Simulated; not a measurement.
# Gd on a Mg site in KMgF3: two starts of the same cell

Level of theory: PBE+U (Gd 3 eV), collinear spin, scalar-relativistic; plane waves to 420 eV (PAW set soft_2), k-mesh 2×2×2 shifted by half a step.

The host crystal:

```yaml
crystal:
  lattice:
    - [4.05388, 0.00000, 0.00000]
    - [0.00000, 4.05388, 0.00000]
    - [0.00000, 0.00000, 4.05388]
  atoms:
    - { symbol: K, position: [0.50000, 0.50000, 0.50000] }
    - { symbol: Mg, position: [0.00000, 0.00000, 0.00000] }
    - { symbol: F, position: [0.00000, 0.50000, 0.00000] }
    - { symbol: F, position: [0.00000, 0.00000, 0.50000] }
    - { symbol: F, position: [0.50000, 0.00000, 0.00000] }
```

The dopant sits at (0.000, 0.000, 0.000) in fractions of that cell, in a supercell of 20 atoms (matrix rows [[-1,1,1],[1,-1,1],[1,1,-1]]). It takes 1 of 4 such atoms, so the crystal is heavily doped. Both runs start Gd with the same moment, and its neighbours at different places; then the atoms relax.

| start | starting moment on Gd (μB) | final moment along the start's (μB) | moment of the cell (μB) | 4f electrons (Löwdin, with covalent weight) | nearest neighbours (Å) | gap on the mesh (eV) | carrier in a band of the host |
| --- | --- | --- | --- | --- | --- | --- | --- |
| first (2.03 Å to the neighbours) | 7 | 6.17 | 6.77 | 7.6 | 6 F at 2.19 | 0.00 | yes |
| second (2.09 Å to the neighbours) | 7 | 6.18 | 6.78 | 7.6 | 6 F at 2.19 | 0.00 | yes |

Problem. Which start ends lower?

Solution. Neither: both end within 0.01 eV.

Caveats: a carrier lies in a band of the host or at its edge, so the energy may hold band filling; bands were filled unevenly over the k points at some point of the run; open f or d shells may hold a state above the lowest; the supercell is small; the atoms kept the symmetry of the start, so a distorted state could lie lower.

Time and hardware: 7 of the runs behind this took 1.9 to 22 s of wall time each (median 12 s), on 8 threads of Arm Neoverse N1. For example: PBE single point (20 atoms), 2.1 s; PBE cell relaxation (5 atoms), 5.6 s; PBE phonon run, 15 s; PBE+U relaxation (3 runs, 20 atoms), 12 to 22 s each. Launch command: `dft run input.yaml --threads 8 --pin off --max-ram 14336MiB --backend cpu --events-out ev --progress --plain --runs-dir out`. This isn't a like-for-like benchmark. The machines were shared, and the program was a development build.
